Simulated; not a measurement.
# SiBr4: the cost of one run

Computed with an electronic-structure code (DFT, PBE, plane-wave PAW, default files, scalar-relativistic, unless a step's input says otherwise).

1 further run of the same task is left out (it didn't finish).

### Step 1. The starting structure

Symmetry: P2_1/c, No. 14, monoclinic system. Conventional cell: a = 10.132 Å, b = 6.700 Å, c = 10.239 Å, α = 90.00°, β = 102.66°, γ = 90.00°. Si (site symmetry 1) has 4 Br at 2.17 Å as nearest neighbours. Br (site symmetry 1) is surrounded by 1 Si at 2.17 Å.

Structure file:

```xyz
20
Lattice="10.1319 0.0000 0.0000 0.0000 6.7002 0.0000 -2.2449 0.0000 9.9898" Properties=species:S:1:pos:R:3 pbc="T T T"
Si    1.0519    3.8848    6.4014
Si    5.7127    0.5347    8.5832
Si    6.8351    2.8154    3.5883
Si    2.1743    6.1655    1.4066
Br    0.6323    5.9390    5.8243
Br    6.1323    2.5889    9.1603
Br    7.2547    0.7612    4.1654
Br    1.7548    4.1113    0.8294
Br    1.9238    2.8221    4.7173
Br    7.0857    6.1722    0.2776
Br    5.9632    3.8781    5.2725
Br    0.8014    0.5280    9.7121
Br   -0.7977    2.9075    6.9965
Br    7.5622    6.2576    7.9882
Br    8.6847    3.7927    2.9933
Br    0.3248    0.4426    2.0016
Br    2.4473    3.8711    8.0689
Br    4.3173    0.5210    6.9157
Br    5.4397    2.8291    1.9208
Br    3.5697    6.1792    3.0741
```

### Step 2. Relaxing the atoms in the given cell

Contents of input.yaml:

```yaml
crystal:
  lattice:
    - [10.1319, 0.0, 0.0]
    - [0.0, 6.7002, 0.0]
    - [-2.2448813154, 0.0, 9.9897738258]
  atoms:
    - { symbol: Si, position: [0.2458, 0.5798, 0.6408] }
    - { symbol: Si, position: [0.7542, 0.0798, 0.8592] }
    - { symbol: Si, position: [0.7542, 0.4202, 0.3592] }
    - { symbol: Si, position: [0.2458, 0.9202, 0.1408] }
    - { symbol: Br, position: [0.191587, 0.886384, 0.583029] }
    - { symbol: Br, position: [0.808413, 0.386384, 0.916971] }
    - { symbol: Br, position: [0.808413, 0.113616, 0.416971] }
    - { symbol: Br, position: [0.191587, 0.613616, 0.083029] }
    - { symbol: Br, position: [0.2945, 0.421193, 0.472209] }
    - { symbol: Br, position: [0.7055, 0.921193, 0.027791] }
    - { symbol: Br, position: [0.7055, 0.578807, 0.527791] }
    - { symbol: Br, position: [0.2945, 0.078807, 0.972209] }
    - { symbol: Br, position: [0.076449, 0.433943, 0.700362] }
    - { symbol: Br, position: [0.923551, 0.933943, 0.799638] }
    - { symbol: Br, position: [0.923551, 0.566057, 0.299638] }
    - { symbol: Br, position: [0.076449, 0.066057, 0.200362] }
    - { symbol: Br, position: [0.420504, 0.577761, 0.80772] }
    - { symbol: Br, position: [0.579496, 0.077761, 0.69228] }
    - { symbol: Br, position: [0.579496, 0.422239, 0.19228] }
    - { symbol: Br, position: [0.420504, 0.922239, 0.30772] }
kpoints:
  mp_grid: { grid: [3, 4, 3] }
scf:
  occupations: { method: fermi_dirac, width: 0.02 }
hamiltonian:
  xc: pbe
  pseudopotentials: { kind: paw }
output:
  forces: true
  stress: true
  populations: true
  efg: { quadrupole_moments_barn: { Br: 0.2579 }, contact_densities: true }
  write_density: true
  write_potential: true
  elf: true
  volumetric_format: npy
relax:
  f_tol: 0.02
  max_steps: 60
```

Command:

```console
$ dft run input.yaml --threads 1 --pin off --max-ram 3072MiB --backend cpu --events-out ev --progress --plain --runs-dir out
```

What time and memory should one allow on 1 thread of Arm Neoverse V1, shared host?

About 7.3 min, with a peak of 1.2 GiB.
